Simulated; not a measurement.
# AlAs (F-43m): further runs

The runs below take AlAs through single point, equation of state, with revPBE+D3(BJ).

All numbers are computed with an electronic-structure code; they aren't measurements. Logs are shortened: lines on timing, memory, paths and dates and some standing lists are left out, and cuts for length are marked.

## Step 1: The structure

It takes space group F-43m (No. 216, cubic). The conventional cell has a = 5.661 Å, b = 5.661 Å, c = 5.661 Å, α = 90.00°, β = 90.00°, γ = 90.00°. Around As (site symmetry -43m) lie 4 Al at 2.45 Å. Al (site symmetry -43m) is surrounded by 4 As at 2.45 Å.

## Step 2: Single point, revPBE+D3(BJ), 21.31 Å³/atom (volume scaled by 0.94)

input.yaml

```yaml
crystal:
  lattice:
    - [0.0, 2.7726205221, 2.7726205221]
    - [2.7726205221, 0.0, 2.7726205221]
    - [2.7726205221, 2.7726205221, 0.0]
  atoms:
    - { symbol: As, position: [0.75, 0.75, 0.75] }
    - { symbol: Al, position: [0.0, 0.0, 0.0] }
hamiltonian:
  xc: revpbe
  pseudopotentials: { kind: paw }
  dispersion: d3bj
kpoints:
  mp_grid: { grid: [8, 8, 8] }
scf:
  occupations: { method: fermi_dirac, width: 0.05 }
output:
  forces: true
  stress: true
  eigenvalues: true
```

Potentials or basis: built-in PAW.

On the command line:

```
dft run input.yaml --threads 2 --pin off --max-ram 5120MiB --backend cpu --events-out ev --progress --plain --runs-dir out
```

What it wrote:

```text
Warning: RAYON_NUM_THREADS=2 ignored (pool sized by the plan → 2); use --threads N
Engine: dft, x86_64-unknown-linux-gnu
Pseudopotentials: kind: paw
Pseudopotential: As, paw, valence charge 15, recommended cutoff 420 eV (normal), As.paw
Pseudopotential: Al, paw, valence charge 3, recommended cutoff 420 eV (normal), Al.paw
Functional definition: revPBE
  parameter kappa = 1.245
  parameter beta = 0.06672455060314922
  exchange = pbe_x(kappa = kappa, mu = beta*pi^2/3)
  correlation = pbe_c(beta = beta)
Crystal: 2 atoms, lattice volume = 42.629 Å³
Basis set: ecut = 420 eV, 869 PW (Γ), exchange–correlation on 54×54×54 points (8 copies of the dense FFT grid, shifted against one another)
Bands: 13, of which v1, the nominal top of the filled ones, is band 9 counted from 1 (8 counted from 0)
Symmetry: 24 space group operations
Space group: F-43m (ITA 216), of the structure as read, at distance tolerance 3.5e-5 Å
k-points: 29 of 512 (time reversal used)
Non-local potential: As, projectors of the file, l = 0: 2, l = 1: 2, l = 2: 3, l = 3: 1
Non-local potential: Al, projectors of the file, l = 0: 2, l = 1: 2, l = 2: 1
PAW form: soft (Blöchl's): semilocal exchange-correlation on the pseudo side does not see the compensation charge
PAW frozen core: As, regenerated for the run's functional, and the local potential with it (the file was generated under x = pbe(κ = 0.804, μ = 0.2195149727645171), c = pbe(β = 0.06672455060314922))
PAW frozen core: Al, regenerated for the run's functional, and the local potential with it (the file was generated under x = pbe(κ = 0.804, μ = 0.2195149727645171), c = pbe(β = 0.06672455060314922))
PAW one-centre angular grid: As, 590 points (default); XC on 64 Gauss nodes
PAW one-centre angular grid: Al, 110 points (default); XC on 64 Gauss nodes
Initial density: superposition of atomic densities (neutral atoms: chi_scale 0, normalization atom), corrected by the library's trained network
Initial wavefunctions: pseudopotential atomic-orbital guess
Functional: x = revpbe(κ = 1.245, μ = 0.2195149727645171), c = pbe(β = 0.06672455060314922)
SCF iter   1: F=—  HF=-5402.093724 eV  |F-HF|=—  |Δ(HF+E_count)|=         —  Δρ=1.36e-3  dr2=9.08e-4  ethr=1.77e-3  ⟨swp⟩=5.5  Hψ=2297  notcnv=0
preconditioner: auto → none  [insulator: Δε(μ)=1.360 eV  Ē_g=10.270 eV  σ=0.050 eV  W_gap=1.00  n_scr=14 (ndim 8)  ℏωp=16.1 eV  f_vac=0.002  D(μ)=0.00/eV (n_scr^D=0)  ε∞_Penn≈3.5]
SCF iter   2: F=—  HF=-5402.093277 eV  |F-HF|=—  |Δ(HF+E_count)|=   4.48e-4  Δρ=5.24e-4  dr2=1.15e-4  ethr=5.05e-6  ⟨swp⟩=2.3  Hψ=876  notcnv=0
SCF iter   3: F=—  HF=-5402.093279 eV  |F-HF|=—  |Δ(HF+E_count)|=   2.19e-6  Δρ=1.10e-4  dr2=3.89e-6  ethr=6.42e-7  ⟨swp⟩=2.1  Hψ=503  notcnv=0
SCF iter   4: F=—  HF=-5402.093246 eV  |F-HF|=—  |Δ(HF+E_count)|=   3.34e-5  Δρ=5.00e-5  dr2=4.35e-7  ethr=2.16e-8  ⟨swp⟩=2.0  Hψ=638  notcnv=0
iter 5 did not close the SCF: its close was put off for the readings that it lacked (scf_convergence_deferred on its scf_iter line)
SCF iter   5: F=-5402.093247 eV  HF=-5402.093247 eV  |F-HF|=9.82e-8  |Δ(HF+E_count)|=   1.09e-6  Δρ=1.21e-5  dr2=2.97e-8  ethr=2.42e-9  ⟨swp⟩=2.0  Hψ=486  notcnv=0
SCF iter   6: F=-5402.093247 eV  HF=-5402.093247 eV  |F-HF|=1.54e-9  |Δ(HF+E_count)|=   1.12e-7  Δρ=9.58e-7  dr2=2.60e-10  ethr=1.65e-10  ⟨swp⟩=2.0  Hψ=1244  notcnv=0
SCF 1 converged in 6 iterations: F = -5402.093247 eV  dr2 = 2.60e-10
SCF converged after 6 iterations
Free energy (F): -5402.093247 eV
Harris-Foulkes:  -5402.093247 eV  (|F-HF|=1.54e-9)
Internal energy: -5402.093247 eV  (E = F + TS)
E sigma→0 (E₀):  -5402.093247 eV
Entropy (-TS):   -0.000000 eV (-0.000 meV/atom)
Fermi energy:    7.831252 eV
--- Per-component energies (eV) ---
  E_band       = -253.409960
  E_kinetic    = 128.651996
  E_local      = -2064.103952  (includes V_loc(G=0)·N_el)
  E_nonlocal   = -661.087250
  E_hartree    = 1111.608164
  E_xc         = -120.099908
  E_vxc        = -109.433269  (∫ρ·V_xc dr)
  E_paw        = -2308.884668  (= ΣΔE_a)
  E_vpaw       = 229.346153  (= ΣTr[D̂ρ^β])
  E_aug_tail   = 0.000005  (compensation charges beyond the density's cutoff)
  E_ewald      = -1486.685087
  E_disp       = -1.309872  (pairwise vdW)
  E_core_change = -0.182676  (= ΣΔE_core)
  E_smearing   = -0.000000  (= −TS)
  E_closure    = -0.000000  (closes the sum)
  Σ components = -5402.093247   (vs F -5402.093247, Δ=0.00e0)
--- Forces (eV/Å), atoms counted from 1 ---
  atom   1  As     0.00000000    -0.00000000    -0.00000000
  atom   2  Al    -0.00000000     0.00000000     0.00000000
  max |Σ_I F_I| component: 1.53e-16 eV/Å
--- Stress (GPa, compression-positive) ---
        4.056152       0.000000      -0.000000
       -0.000000       4.056152       0.000000
       -0.000000       0.000000       4.056152
  P = ⅓ Tr σ = 4.0562 GPa (40.562 kbar)
--- Band table (eV; the first three rows and the last of 29) ---
  k-point 0: bands = ["-27.2115", "-27.2115", "-27.2115", "-27.1984", "-27.1984", "-5.0660", "7.1340", "7.1340", "7.1340", "9.7852", "11.5681", "11.5681", "11.5681"]
  k-point 1: bands = ["-27.2115", "-27.2113", "-27.2113", "-27.1984", "-27.1984", "-4.9009", "5.7162", "6.9643", "6.9643", "10.3923", "11.8661", "11.8661", "12.1077"]
  k-point 2: bands = ["-27.2113", "-27.2109", "-27.2109", "-27.1983", "-27.1983", "-4.4399", "3.6602", "6.6309", "6.6309", "10.0902", "12.1970", "12.1970", "14.0379"]
  k-point 28: bands = ["-27.2111", "-27.2105", "-27.2090", "-27.1987", "-27.1977", "-2.8551", "1.9110", "3.7353", "4.1200", "11.5205", "13.1186", "13.1481", "13.3206"]
```

It took 3.4 s on 2 threads of Intel Xeon at 2.50GHz (Skylake/Cascade Lake), shared host; peak memory 0.33 GiB.

Results:

| Item | Value |
| --- | --- |
| Free energy | -5402.0932 eV |
| Pressure | 4.1 GPa |
| Band gap on the k mesh | 1.38 eV, indirect (least direct gap 2.65 eV) |

Caveat: the PAW data sets come from PBE, with cores solved anew for the run's functional, which leaves a small shift of forces and pressure.

## Step 3: Single point, revPBE+D3(BJ), 21.77 Å³/atom (volume scaled by 0.96)

input.yaml, as its differences from that of step 2:

```diff
@@ -2,5 +2,5 @@
   lattice:
-    - [0.0, 2.7726205221, 2.7726205221]
-    - [2.7726205221, 0.0, 2.7726205221]
-    - [2.7726205221, 2.7726205221, 0.0]
+    - [0.0, 2.7921466621, 2.7921466621]
+    - [2.7921466621, 0.0, 2.7921466621]
+    - [2.7921466621, 2.7921466621, 0.0]
   atoms:
```

Potentials or basis: built-in PAW.

On the command line:

```
dft run input.yaml --threads 2 --pin off --max-ram 5120MiB --backend cpu --events-out ev --progress --plain --runs-dir out
```

Run time: 2.9 s. Hardware: 2 threads of Intel Xeon at 2.50GHz (Skylake/Cascade Lake), shared host; peak memory 0.33 GiB.

The run converged. Its results:

- Free energy: -5402.1108 eV
- Pressure: 2.2 GPa
- Band gap on the k mesh: 1.42 eV, indirect (least direct gap 2.48 eV)

Caveat: the PAW data sets come from PBE, with cores solved anew for the run's functional, which leaves a small shift of forces and pressure.

## Step 4: Single point, revPBE+D3(BJ), 22.22 Å³/atom (volume scaled by 0.98)

input.yaml, as its differences from that of step 3:

```diff
@@ -2,5 +2,5 @@
   lattice:
-    - [0.0, 2.7921466621, 2.7921466621]
-    - [2.7921466621, 0.0, 2.7921466621]
-    - [2.7921466621, 2.7921466621, 0.0]
+    - [0.0, 2.8114034545, 2.8114034545]
+    - [2.8114034545, 0.0, 2.8114034545]
+    - [2.8114034545, 2.8114034545, 0.0]
   atoms:
```

On the command line:

```
dft run input.yaml --threads 2 --pin off --max-ram 5120MiB --backend cpu --events-out ev --progress --plain --runs-dir out
```

Run time: 3.1 s. Hardware: 2 threads of Intel Xeon at 2.50GHz (Skylake/Cascade Lake), shared host; peak memory 0.33 GiB.

The run converged. Its results:

| Item | Value |
| --- | --- |
| Free energy | -5402.1183 eV |
| Pressure | 0.5 GPa |
| Band gap on the k mesh | 1.46 eV, indirect (least direct gap 2.31 eV) |

Caveat: the PAW data sets come from PBE, with cores solved anew for the run's functional, which leaves a small shift of forces and pressure.

## Step 5: Single point, revPBE+D3(BJ), 22.67 Å³/atom

input.yaml, as its differences from that of step 4:

```diff
@@ -2,5 +2,5 @@
   lattice:
-    - [0.0, 2.8114034545, 2.8114034545]
-    - [2.8114034545, 0.0, 2.8114034545]
-    - [2.8114034545, 2.8114034545, 0.0]
+    - [0.0, 2.8304, 2.8304]
+    - [2.8304, 0.0, 2.8304]
+    - [2.8304, 2.8304, 0.0]
   atoms:
```

On the command line:

```
dft run input.yaml --threads 2 --pin off --max-ram 5120MiB --backend cpu --events-out ev --progress --plain --runs-dir out
```

Wall time 3.1 s (2 threads of Intel Xeon at 2.50GHz (Skylake/Cascade Lake), shared host); peak memory 0.33 GiB.

It converged, with:

| Quantity | Value |
| --- | --- |
| Free energy | -5402.1167 eV |
| Pressure | -1.0 GPa |
| Band gap on the k mesh | 1.50 eV, indirect (least direct gap 2.15 eV) |

Caveat: the PAW data sets come from PBE, with cores solved anew for the run's functional, which leaves a small shift of forces and pressure.

## Step 6: Single point, revPBE+D3(BJ), 23.13 Å³/atom (volume scaled by 1.02)

input.yaml, as its differences from that of step 5:

```diff
@@ -2,5 +2,5 @@
   lattice:
-    - [0.0, 2.8304, 2.8304]
-    - [2.8304, 0.0, 2.8304]
-    - [2.8304, 2.8304, 0.0]
+    - [0.0, 2.8491449171, 2.8491449171]
+    - [2.8491449171, 0.0, 2.8491449171]
+    - [2.8491449171, 2.8491449171, 0.0]
   atoms:
```

Potentials or basis: built-in PAW.

On the command line:

```
dft run input.yaml --threads 2 --pin off --max-ram 5120MiB --backend cpu --events-out ev --progress --plain --runs-dir out
```

It took 3.3 s on 2 threads of Intel Xeon at 2.50GHz (Skylake/Cascade Lake), shared host; peak memory 0.33 GiB.

Results (log left out):

```yaml
Free_energy: -5402.1070 eV
Pressure: -2.4 GPa
Band_gap_on_the_k_mesh: 1.53 eV, indirect (least direct gap 2.00 eV)
```

Caveat: the PAW data sets come from PBE, with cores solved anew for the run's functional, which leaves a small shift of forces and pressure.

## Step 7: Single point, revPBE+D3(BJ), 23.58 Å³/atom (volume scaled by 1.04)

input.yaml, as its differences from that of step 6:

```diff
@@ -2,5 +2,5 @@
   lattice:
-    - [0.0, 2.8491449171, 2.8491449171]
-    - [2.8491449171, 0.0, 2.8491449171]
-    - [2.8491449171, 2.8491449171, 0.0]
+    - [0.0, 2.8676463766, 2.8676463766]
+    - [2.8676463766, 0.0, 2.8676463766]
+    - [2.8676463766, 2.8676463766, 0.0]
   atoms:
@@ -20 +20,5 @@
   eigenvalues: true
+  write_density: true
+  write_potential: true
+  elf: true
+  volumetric_format: npy
```

On the command line:

```
dft run input.yaml --threads 2 --pin off --max-ram 5120MiB --backend cpu --events-out ev --progress --plain --runs-dir out
```

It took 3.7 s on 2 threads of Intel Xeon at 2.50GHz (Skylake/Cascade Lake), shared host; peak memory 0.34 GiB.

The run converged. Its results:

| Quantity | Value |
| --- | --- |
| Free energy | -5402.0900 eV |
| Pressure | -3.6 GPa |
| Band gap on the k mesh | 1.57 eV, indirect (least direct gap 1.85 eV) |

Caveat: the PAW data sets come from PBE, with cores solved anew for the run's functional, which leaves a small shift of forces and pressure.

## Step 8: Single point, revPBE+D3(BJ), 24.04 Å³/atom (volume scaled by 1.06)

input.yaml

```yaml
crystal:
  lattice:
    - [0.0, 2.8859121326, 2.8859121326]
    - [2.8859121326, 0.0, 2.8859121326]
    - [2.8859121326, 2.8859121326, 0.0]
  atoms:
    - { symbol: As, position: [0.75, 0.75, 0.75] }
    - { symbol: Al, position: [0.0, 0.0, 0.0] }
hamiltonian:
  xc: revpbe
  pseudopotentials: { kind: paw }
  dispersion: d3bj
kpoints:
  mp_grid: { grid: [8, 8, 8] }
scf:
  occupations: { method: fermi_dirac, width: 0.05 }
output:
  forces: true
  stress: true
  eigenvalues: true
```

On the command line:

```
dft run input.yaml --threads 2 --pin off --max-ram 5120MiB --backend cpu --events-out ev --progress --plain --runs-dir out
```

Run time: 3 s. Hardware: 2 threads of Intel Xeon at 2.50GHz (Skylake/Cascade Lake), shared host; peak memory 0.34 GiB.

The run converged. Its results:

* Free energy: -5402.0664 eV
* Pressure: -4.7 GPa
* Band gap on the k mesh: 1.60 eV, indirect (least direct gap 1.70 eV)

Caveat: the PAW data sets come from PBE, with cores solved anew for the run's functional, which leaves a small shift of forces and pressure.

## Step 9: Equation of state, revPBE+D3(BJ)

Potentials or basis: built-in PAW.

This step only gathers the single runs of the series.

Results:

* Equilibrium volume: 22.36 Å³/atom
* Bulk modulus: 76 GPa
* Pressure derivative of the bulk modulus: 4.3

Energy against volume, from the lowest point:
| volume (Å³/atom) | energy (meV/atom) |
| --- | --- |
| 21.314 | 12.52 |
| 21.768 | 3.74 |
| 22.221 | 0.00 |
| 22.675 | 0.78 |
| 23.128 | 5.63 |
| 23.582 | 14.14 |
| 24.035 | 25.94 |

Caveat: the potentials were made for another functional, which shifts forces and pressure.
